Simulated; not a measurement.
Single points with r2SCAN, PAW, spin-restricted, at the geometries given.

**Question.** Rank them by pressure, from most stretched to most compressed.
A.
Li4Ge2B (500 eV, 8×8×8 mesh on the cell that ran, as a rule the primitive one, fermi-dirac 0.0248 eV)
Space group R3m:H (No. 160). a = 4.494 Å, b = 4.494 Å, c = 18.457 Å, α = 90.00°, β = 90.00°, γ = 120.00°
| atom | site | symmetry | x | y | z |
| --- | --- | --- | --- | --- | --- |
| Ge | 3a | 3m | 0.3333 | 0.6667 | 0.2597 |
| Ge | 3a | 3m | 0.6667 | 0.3333 | 0.0669 |
| B | 3a | 3m | 0.6667 | 0.3333 | 0.2089 |
| Li | 3a | 3m | 0.0000 | 0.0000 | 0.1640 |
| Li | 3a | 3m | 0.0000 | 0.0000 | 0.2994 |
| Li | 3a | 3m | 0.0000 | 0.0000 | 0.0033 |
| Li | 3a | 3m | 0.3333 | 0.6667 | 0.1257 |
B.
P (500 eV, 7×8×7 mesh on the cell that ran, as a rule the primitive one, gaussian 0.0218 eV)
```
CELL_PARAMETERS angstrom
-0.05539 2.04148 2.05328
2.04299 -0.00338 2.00127
2.10387 2.05035 -0.06427
ATOMIC_POSITIONS crystal
P 0.07620 0.96266 0.97945
```
C.
CdAu2 (500 eV, 6×6×6 mesh on the cell that ran, as a rule the primitive one, gaussian 0.0123 eV)
Space group Fd-3m:1 (No. 227). a = 7.606 Å, b = 7.606 Å, c = 7.606 Å, α = 90.00°, β = 90.00°, γ = 90.00°
```
atom  site  symmetry       x       y       z
  Cd    8b      -43m  0.0000  0.0000  0.5000
  Au   16c      .-3m  0.1250  0.1250  0.1250
```

**Answer.** B (-11.5 GPa), A (-4.5 GPa), C (9.8 GPa).

Origins: Li4Ge2B, a database entry at a rescaled volume; P, a cell with some sites substituted; CdAu2, a known structure type with other elements, at an estimated volume. Caveats for one or more cells: many states at the Fermi level without spin polarisation, so a magnetic state may lie lower; the k mesh is coarse if the cell is a metal.

Time and hardware: 3 timed runs behind this took 9.5 to 84 s of wall time each, on 1 to 2 threads (processor not recorded). Launch command of the longest: `dft run input.yaml --threads 1 --pin off --max-ram 2560MiB --backend cpu --events-out ev --progress --plain --runs-dir out`. The program was a development build.
